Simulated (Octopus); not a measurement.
# CsAu (Pm-3m) in Octopus: equation of state

Aim: energy against volume of CsAu in PBEsol, for its equilibrium volume and stiffness.

Everything below comes from runs of Octopus 16.4. Logs are shortened: lines on timing, memory, paths and dates and some standing lists are left out, and cuts for length are marked.

**1. The structure**

It takes space group Pm-3m (No. 221, cubic). The conventional cell has a = 4.258 Å, b = 4.258 Å, c = 4.258 Å, α = 90.00°, β = 90.00°, γ = 90.00°. Around Au (site symmetry m-3m) lie 8 Cs at 3.69 Å. Around Cs (site symmetry m-3m) lie 8 Au at 3.69 Å.

**2. Equation of state, PBEsol, 38.60 Å³/atom**

Input file inp:

```
CalculationMode = gs
UnitsOutput = eV_Angstrom
PeriodicDimensions = 3
ExperimentalFeatures = yes
PseudopotentialSet = pseudodojo_pbesol
%LatticeParameters
 1*angstrom | 1*angstrom | 1*angstrom
%
%LatticeVectors
 4.258 | 0 | 0
 0 | 4.258 | 0
 0 | 0 | 4.258
%
%ReducedCoordinates
 "Au" | 0 | 0 | 0
 "Cs" | 0.5 | 0.5 | 0.5
%
%Spacing
 0.12165714*angstrom | 0.12165714*angstrom | 0.12165714*angstrom
%
DerivativesOrder = 8
%KPointsGrid
 6 | 6 | 6
%
KPointsUseSymmetries = yes
XCFunctional = gga_x_pbe_sol + gga_c_pbe_sol
SmearingFunction = fermi_dirac
Smearing = 0.05*eV
ExtraStates = 8
Eigensolver = chebyshev_filter
ConvRelDens = 3e-7
MaximumIter = 120
```

Potentials or basis: pseudodojo_pbesol (PseudoDojo 0.4, PBEsol).

Started as:

```
$ OMP_NUM_THREADS=1 octopus > out.log
```

out.log:

```text
Running octopus

[... 13 lines left out ...]

Input: [AllElectronType = no]
Input: [PseudopotentialSet = pseudodojo_pbesol]
Reading Coordinates from ReducedCoordinates block

****************************** Species *******************************
  Species 'Au'
    type             : pseudopotential
    file             : 'Au.upf'
    file format      : UPF2
    valence charge   : 19.0
    atomic number    :  79
    form on file     : kleinman-bylander
    lmax             : 3
    llocal           : -1
    projectors per l : 2
    total projectors : 8
    application form : kleinman-bylander
    orbitals         : 10
    bound orbitals   : 10

  Species 'Cs'
    type             : pseudopotential
    file             : 'Cs.upf'
    file format      : UPF2
    valence charge   : 9.0
    atomic number    :  55
    form on file     : kleinman-bylander
    lmax             : 3
    llocal           : -1
    projectors per l : 2
    total projectors : 8
    application form : kleinman-bylander
    orbitals         :  5
    bound orbitals   :  5

**********************************************************************

***************************** Symmetries *****************************
Space group No.  221
International: Pm-3m
Schoenflies: Oh^1
Info: The system has    48 symmorphic symmetries that can be used.
  Index                Rotation matrix                      Fractional translations
    1 :     1   0   0     0   1   0     0   0   1      0.000000    0.000000    0.000000
    2 :    -1   0   0     0  -1   0     0   0  -1      0.000000    0.000000    0.000000
    3 :     0   1   0    -1   0   0     0   0   1      0.000000    0.000000    0.000000
    4 :     0  -1   0     1   0   0     0   0  -1      0.000000    0.000000    0.000000
    5 :    -1   0   0     0  -1   0     0   0   1      0.000000    0.000000    0.000000
    6 :     1   0   0     0   1   0     0   0  -1      0.000000    0.000000    0.000000
[... 40 lines left out ...]
   47 :     1   0   0     0   0   1     0  -1   0      0.000000    0.000000    0.000000
   48 :    -1   0   0     0   0  -1     0   1   0      0.000000    0.000000    0.000000
Info: The system also has     0 nonsymmorphic symmetries (not used for electrons).
**********************************************************************

Input: [CurvMethod = curv_affine]
Input: [DerivativesStencil = stencil_star]

****************************** Lattice *******************************
  Lattice Vectors [A]
    4.258000    0.000000    0.000000
    0.000000    4.258000    0.000000
    0.000000    0.000000    4.258000
  Cell volume =            77.1999 [A^3]
  Reciprocal-Lattice Vectors [A^-1]
    1.475619    0.000000    0.000000
    0.000000    1.475619    0.000000
    0.000000    0.000000    1.475619
  Cell angles [degree]
    alpha =   90.000
    beta  =   90.000
    gamma =   90.000
**********************************************************************

Checking if the generated full k-point grid is symmetric

    20 k-points generated from parameters :
 ---------------------------------------------------
    n =    6    6    6

    s1  =  0.00  0.00  0.00

   index |      weight  |             coordinates              |
       1 |     0.004630 |    0.000000    0.000000    0.000000  |
       2 |     0.027778 |    0.166667    0.000000    0.000000  |
       3 |     0.055556 |    0.166667    0.166667    0.000000  |
       4 |     0.037037 |    0.166667    0.166667    0.166667  |
       5 |     0.027778 |    0.333333    0.000000    0.000000  |
       6 |     0.111111 |    0.333333    0.166667    0.000000  |
[... 12 lines left out ...]
      19 |     0.027778 |    0.500000    0.500000    0.333333  |
      20 |     0.004630 |    0.500000    0.500000    0.500000  |

Input: [SmearingFunction = fermi_dirac]
Input: [SymmetrizeDensity = yes]

[... 76 lines left out ...]
Info: Could not find 'restart/gs' directory for restart.
[... 18 lines left out ...]
** Warning:
**   Cannot do LCAO for all states because there are not enough atomic orbitals.
**   Required: 22. Available: 15. 7 orbitals will be randomized.

Info: Unnormalized total charge =     28.317453
Info: Renormalized total charge =     28.000000

** Warning:
**   Symmetrization discrepancy ratio (scalar) =  1.36971E-04

Info: Setting up Hamiltonian.
Info: Performing initial LCAO calculation with     15 orbitals.
Info: Getting Hamiltonian matrix elements.

Eigenvalues [eV]
 #st  Spin   Eigenvalue      Occupation
#k =       1, k = (  0.000000,  0.000000,  0.000000)
   1   --  -101.999916       2.000000
   2   --   -53.176931       2.000000
   3   --   -53.176931       2.000000
   4   --   -53.176931       2.000000
   5   --   -17.558976       2.000000
   6   --    -4.097767       2.000000
   7   --    -4.097767       2.000000
   8   --    -4.097767       2.000000
   9   --    -0.104785       2.000000
  10   --    -0.104785       2.000000
  11   --    -0.057469       2.000000
  12   --     0.225238       2.000000
  13   --     0.225238       2.000000
  14   --     0.225238       2.000000
  15   --    12.608545       1.947827
#k =       2, k = (  0.166667,  0.000000,  0.000000)
   1   --  -101.975001       2.000000
   2   --   -53.151012       2.000000
   3   --   -53.151012       2.000000
   4   --   -53.047028       2.000000
   5   --   -17.531454       2.000000
   6   --    -3.840069       2.000000
   7   --    -3.835044       2.000000
   8   --    -3.835044       2.000000
   9   --     0.131391       2.000000
  10   --     0.353344       2.000000
  11   --     0.461726       2.000000
  12   --     0.469358       2.000000
  13   --     0.689102       2.000000
  14   --     0.689102       2.000000
  15   --    12.947919       0.080808
[... 18 further k-points ...]
Fermi energy =    12.789540 eV
Generating random wavefunctions for states       16 and above
Orthogonalizing wavefunctions.
Info: Ground-state restart information will be written to 'restart/gs'.
Info: SCF using complex wavefunctions.
Info: Starting SCF iteration.

** Warning:
**   Symmetrization discrepancy ratio (scalar) =  5.44809E-03

*********************** SCF CYCLE ITER #    1 ************************
 etot  = -4.71747797E+03 abs_ev   =  6.14E+01 rel_ev   =  1.06E-01
 ediff =        1.73E+02 abs_dens =  2.19E+00 rel_dens =  7.82E-02
Matrix vector products: 500
Converged eigenvectors: 0

#  State  KPoint  Eigenvalue [eV]  Occupation    Error
      1       1     -102.001809    2.000000   ( 1.5E-06)
      1       2     -102.001808    2.000000   ( 4.1E-06)
      1       3     -102.001808    2.000000   ( 4.5E-06)
      1       4     -102.001807    2.000000   ( 4.8E-06)
      1       5     -102.001807    2.000000   ( 1.1E-05)
      1       6     -102.001807    2.000000   ( 1.2E-05)
      1       9     -102.001806    2.000000   ( 2.5E-05)
      1       7     -102.001806    2.000000   ( 1.6E-05)
[... 23 lines left out ...]
     22       7       17.542143    0.000000   ( 2.4E-01)
     22      18       17.660224    0.000000   ( 2.7E-01)
     22       8       17.664655    0.000000   ( 2.0E-01)
     22      12       17.756392    0.000000   ( 2.3E-01)
     22      19       17.797811    0.000000   ( 2.4E-01)
     22      11       17.801191    0.000000   ( 2.5E-01)
     22       5       17.947274    0.000000   ( 2.5E-01)
     22      20       18.181132    0.000000   ( 1.9E-01)

Density of states:

-----------------------------------------------------------%----------
-----------------------------------------------------------%----------
-----------------------------------------------------------%----------
-----------------------------------------------------------%----------
----------------------------%---------------------------%--%----------
----------------------------%---------------------------%--%----------
----------------------------%---------------------------%--%----------
----------------------------%---------------------------%--%-------%--
%---------------------------%--------------------%------%--%--%-%%%%%-
%---------------------------%--------------------%------%--%%-%%%%%%%%
                                                             ^

Fermi energy =     3.940637 eV

**********************************************************************

*********************** SCF CYCLE ITER #    2 ************************
 etot  = -4.65521208E+03 abs_ev   =  2.04E+01 rel_ev   =  3.65E-02
 ediff =        2.29E+00 abs_dens =  4.48E-01 rel_dens =  1.60E-02
Matrix vector products: 500
Converged eigenvectors: 0
[... 187 lines left out ...]
*********************** SCF CYCLE ITER #   18 ************************
 etot  = -4.64784521E+03 abs_ev   =  8.90E-05 rel_ev   =  1.59E-07
 ediff =        4.16E-06 abs_dens =  4.81E-06 rel_dens =  1.72E-07
Matrix vector products: 500
Converged eigenvectors: 56

#  State  KPoint  Eigenvalue [eV]  Occupation    Error
      1       1     -100.346410    2.000000   ( 2.1E-08)
      1       2     -100.346409    2.000000   ( 2.2E-08)
      1       3     -100.346409    2.000000   ( 4.0E-09)
      1       4     -100.346408    2.000000   ( 1.6E-08)
      1       5     -100.346408    2.000000   ( 4.1E-09)
      1       6     -100.346407    2.000000   ( 1.6E-08)
      1       9     -100.346407    2.000000   ( 1.6E-08)
      1       7     -100.346407    2.000000   ( 4.0E-09)
[... 23 lines left out ...]
     22      15       13.887081    0.000000   ( 2.4E-02)
     22       7       13.960732    0.000000   ( 2.7E-02)
     22       5       14.080683    0.000000   ( 2.4E-02)
     21      13       14.135754    0.000000   ( 6.7E-03)
     22       3       14.573411    0.000000   ( 3.2E-02)
     22      19       14.623414    0.000000   ( 2.3E-02)
     22      16       14.659574    0.000000   ( 2.4E-02)
     22      13       14.731966    0.000000   ( 3.4E-02)

Density of states:

-------------------------------------------------------------%--------
-------------------------------------------------------------%--------
-------------------------------------------------------------%--------
-------------------------------------------------------------%--------
-------------------------------------------------------------%--------
-----------------------------%---------------------------%---%--------
-----------------------------%---------------------------%---%--------
-----------------------------%---------------------------%---%---%-%%-
%----------------------------%-------------------%-------%---%--%%%%%-
%----------------------------%-------------------%-------%---%%%%%%%%%
                                                              ^

Fermi energy =     3.815660 eV

**********************************************************************

Info: SCF converged in   18 iterations

** Warning:
**   Some of the states are not fully converged!

Info: Number of matrix-vector products:       9000
Info: Finished writing information to 'restart/gs'.

Octopus emitted 22 warnings.
```

It took 4.6 min on 1 thread of Arm Neoverse V2, shared host; peak memory 0.92 GiB.

What came out:

- Free energy: -4647.8457 eV
- Band gap on the k mesh: 0.90 eV, indirect (least direct gap 1.54 eV)

Caveat: spin-orbit coupling is left out, which moves the levels of the heavy elements.

**3. Equation of state, PBEsol, 37.83 Å³/atom (volume scaled by 0.98)**

Changes to inp since step 2:

```diff
@@ -9,5 +9,5 @@
 %LatticeVectors
- 4.258 | 0 | 0
- 0 | 4.258 | 0
- 0 | 0 | 4.258
+ 4.2294219577 | 0 | 0
+ 0 | 4.2294219577 | 0
+ 0 | 0 | 4.2294219577
 %
@@ -18,3 +18,3 @@
 %Spacing
- 0.12165714*angstrom | 0.12165714*angstrom | 0.12165714*angstrom
+ 0.12084063*angstrom | 0.12084063*angstrom | 0.12084063*angstrom
 %
```

Potentials or basis: pseudodojo_pbesol (PseudoDojo 0.4, PBEsol).

Started as:

```
$ OMP_NUM_THREADS=1 octopus > out.log
```

It took 5.5 min on 1 thread of Arm Neoverse V2, shared host; peak memory 0.92 GiB.

It converged, with:

```yaml
Free_energy: -4647.8548 eV
Band_gap_on_the_k_mesh: 0.87 eV, indirect (least direct gap 1.48 eV)
```

Caveat: spin-orbit coupling is left out, which moves the levels of the heavy elements.

**4. Equation of state, PBEsol, 39.37 Å³/atom (volume scaled by 1.02)**

Changes to inp since step 3:

```diff
@@ -9,5 +9,5 @@
 %LatticeVectors
- 4.2294219577 | 0 | 0
- 0 | 4.2294219577 | 0
- 0 | 0 | 4.2294219577
+ 4.2861994973 | 0 | 0
+ 0 | 4.2861994973 | 0
+ 0 | 0 | 4.2861994973
 %
@@ -18,3 +18,3 @@
 %Spacing
- 0.12084063*angstrom | 0.12084063*angstrom | 0.12084063*angstrom
+ 0.12246284*angstrom | 0.12246284*angstrom | 0.12246284*angstrom
 %
```

Started as:

```
$ OMP_NUM_THREADS=1 octopus > out.log
```

It took 5.2 min on 1 thread of Arm Neoverse V2, shared host; peak memory 0.92 GiB.

It converged, with:

```yaml
Free_energy: -4647.8362 eV
Band_gap_on_the_k_mesh: 0.93 eV, indirect (least direct gap 1.59 eV)
```

Caveat: spin-orbit coupling is left out, which moves the levels of the heavy elements.

**5. Equation of state, PBEsol, 37.06 Å³/atom (volume scaled by 0.96)**

Changes to inp since step 4:

```diff
@@ -9,5 +9,5 @@
 %LatticeVectors
- 4.2861994973 | 0 | 0
- 0 | 4.2861994973 | 0
- 0 | 0 | 4.2861994973
+ 4.200452405 | 0 | 0
+ 0 | 4.200452405 | 0
+ 0 | 0 | 4.200452405
 %
@@ -18,3 +18,3 @@
 %Spacing
- 0.12246284*angstrom | 0.12246284*angstrom | 0.12246284*angstrom
+ 0.12001293*angstrom | 0.12001293*angstrom | 0.12001293*angstrom
 %
@@ -32 +32,6 @@
 MaximumIter = 120
+%Output
+ density | cube
+ elf | cube
+ potential | cube
+%
```

Started as:

```
$ OMP_NUM_THREADS=1 octopus > out.log
```

Wall time 5.3 min (1 thread of Arm Neoverse V2, shared host); peak memory 0.93 GiB.

Results (log left out):

| Item | Value |
| --- | --- |
| Free energy | -4647.8611 eV |
| Band gap on the k mesh | 0.84 eV, indirect (least direct gap 1.42 eV) |

Caveat: spin-orbit coupling is left out, which moves the levels of the heavy elements.

**6. Equation of state, PBEsol, 40.14 Å³/atom (volume scaled by 1.04)**

Changes to inp since step 5:

```diff
@@ -9,5 +9,5 @@
 %LatticeVectors
- 4.200452405 | 0 | 0
- 0 | 4.200452405 | 0
- 0 | 0 | 4.200452405
+ 4.3140327415 | 0 | 0
+ 0 | 4.3140327415 | 0
+ 0 | 0 | 4.3140327415
 %
@@ -18,3 +18,3 @@
 %Spacing
- 0.12001293*angstrom | 0.12001293*angstrom | 0.12001293*angstrom
+ 0.12325808*angstrom | 0.12325808*angstrom | 0.12325808*angstrom
 %
```

Potentials or basis: pseudodojo_pbesol (PseudoDojo 0.4, PBEsol).

Started as:

```
$ OMP_NUM_THREADS=1 octopus > out.log
```

Wall time 5.2 min (1 thread of Arm Neoverse V2, shared host); peak memory 0.92 GiB.

Results (log left out):

* Free energy: -4647.8232 eV
* Band gap on the k mesh: 0.96 eV, indirect (least direct gap 1.64 eV)

Caveat: spin-orbit coupling is left out, which moves the levels of the heavy elements.

**7. Equation of state, PBEsol, 36.28 Å³/atom (volume scaled by 0.94)**

Changes to inp since step 6:

```diff
@@ -9,5 +9,5 @@
 %LatticeVectors
- 4.3140327415 | 0 | 0
- 0 | 4.3140327415 | 0
- 0 | 0 | 4.3140327415
+ 4.1710776509 | 0 | 0
+ 0 | 4.1710776509 | 0
+ 0 | 0 | 4.1710776509
 %
@@ -18,3 +18,3 @@
 %Spacing
- 0.12325808*angstrom | 0.12325808*angstrom | 0.12325808*angstrom
+ 0.11917365*angstrom | 0.11917365*angstrom | 0.11917365*angstrom
 %
@@ -32,6 +32 @@
 MaximumIter = 120
-%Output
- density | cube
- elf | cube
- potential | cube
-%
```

Started as:

```
$ OMP_NUM_THREADS=1 octopus > out.log
```

It took 5.1 min on 1 thread of Arm Neoverse V2, shared host; peak memory 0.93 GiB.

The run converged. Its results:

| Property | Result |
| --- | --- |
| Free energy | -4647.8649 eV |
| Band gap on the k mesh | 0.81 eV, indirect (least direct gap 1.36 eV) |

Caveat: spin-orbit coupling is left out, which moves the levels of the heavy elements.

**8. Equation of state, PBEsol, 40.92 Å³/atom (volume scaled by 1.06)**

Changes to inp since step 7:

```diff
@@ -9,5 +9,5 @@
 %LatticeVectors
- 4.1710776509 | 0 | 0
- 0 | 4.1710776509 | 0
- 0 | 0 | 4.1710776509
+ 4.3415113979 | 0 | 0
+ 0 | 4.3415113979 | 0
+ 0 | 0 | 4.3415113979
 %
@@ -18,3 +18,3 @@
 %Spacing
- 0.11917365*angstrom | 0.11917365*angstrom | 0.11917365*angstrom
+ 0.12404318*angstrom | 0.12404318*angstrom | 0.12404318*angstrom
 %
```

Started as:

```
$ OMP_NUM_THREADS=1 octopus > out.log
```

Wall time 4.8 min (1 thread of Arm Neoverse V2, shared host); peak memory 0.91 GiB.

It converged, with:

```
Free energy            : -4647.8105 eV
Band gap on the k mesh : 0.98 eV, indirect (least direct gap 1.69 eV)
```

Caveat: spin-orbit coupling is left out, which moves the levels of the heavy elements.

**9. Equation of state, PBEsol**

Potentials or basis: pseudodojo_pbesol (PseudoDojo 0.4, PBEsol).

This step only gathers the single runs of the series.

Results:

```yaml
Equilibrium_volume: "35.73 Å³/atom (rough: see the caveat)"
Bulk_modulus: 16.7 GPa (rough)
```

Energy against volume, from the lowest point:
| volume (Å³/atom) | energy (meV/atom) |
| --- | --- |
| 36.284 | 0.00 |
| 37.056 | 1.94 |
| 37.828 | 5.05 |
| 38.600 | 9.61 |
| 39.372 | 14.40 |
| 40.144 | 20.86 |
| 40.916 | 27.24 |

Caveat: the minimum lies near or beyond the end of the volumes run; the number of grid points is fixed, so the spacing changes with the cell, which shifts volumes and moduli. Spin-orbit coupling is left out, which matters for the levels of Au, Cs.
